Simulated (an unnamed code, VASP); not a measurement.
Li in VASP and in the unnamed code

File INCAR:

```
SYSTEM = Li
  PREC = Accurate
  ENCUT = 520
  EDIFF = 1E-8
  ISMEAR = -1
  SIGMA = 0.05
  LREAL = .False.
  LASPH = .True.
  NELM = 80
  ALGO = Normal
  ISIF = 2
  LWAVE = .False.
  LCHARG = .False.
  GGA = PE
  LEFG = .True.
  NBANDS = 8
```

Contents of KPOINTS:

```
regular mesh
0
Gamma
  16 16 16
  0 0 0
```

File POSCAR:

```
Li
1.0
    0.0000000000      2.2381047777      2.2381047777
    2.2381047777      0.0000000000      2.2381047777
    2.2381047777      2.2381047777      0.0000000000
Li
1
Direct
    0.0000000000      0.0000000000      0.0000000000
```

Input for the unnamed code:

```yaml
crystal:
  lattice:
    - [0.0, 2.2381047777, 2.2381047777]
    - [2.2381047777, 0.0, 2.2381047777]
    - [2.2381047777, 2.2381047777, 0.0]
  atoms:
    - { symbol: Li, position: [0.0, 0.0, 0.0] }
kpoints:
  mp_grid: { grid: [16, 16, 16] }
scf:
  occupations: { method: fermi_dirac, width: 0.05 }
hamiltonian:
  xc: pbe
  pseudopotentials: { kind: paw }
output:
  forces: true
  stress: true
  eigenvalues: true
  efg: { contact_densities: true }
```

Change from the starting cell: volume scaled by 1.05, PAW files.

Alike in both runs: task electric field gradients; functional PBE; k mesh 16 × 16 × 16; occupations fermi-dirac, width 0.05 eV; no spin polarisation.

```csv
,VASP,unnamed code
version,VASP 6.6.1,unnamed code
potentials or method,"VASP PAW PBE potentials, release 64 (Li_sv)","PAW with the unnamed code's default frozen-core files, scalar-relativistic"
plane-wave cutoff (eV),520,420
valence electrons in the cell,3,3
```

|  | VASP | unnamed code | unnamed code less VASP |
| --- | --- | --- | --- |
| Vzz of the field gradient on the site that differs most (V/Å²) | 0.0 | 0.0 | -0.01 |

With one functional, cell and mesh, what is left measures potentials, basis and numerics.

Run times:

- unnamed code: 1.2 s of wall time on 1 thread of an AMD EPYC 7B13 (Zen 3), started by `dft run input.yaml --threads 1 --pin off --max-ram 2048MiB --backend cpu --events-out ev --progress --plain --runs-dir out`.

Each run was timed once on a host shared with other jobs, which can slow it. A run may also have computed things that aren't shown. The unnamed code was a development build. These times show the scale of the cost.
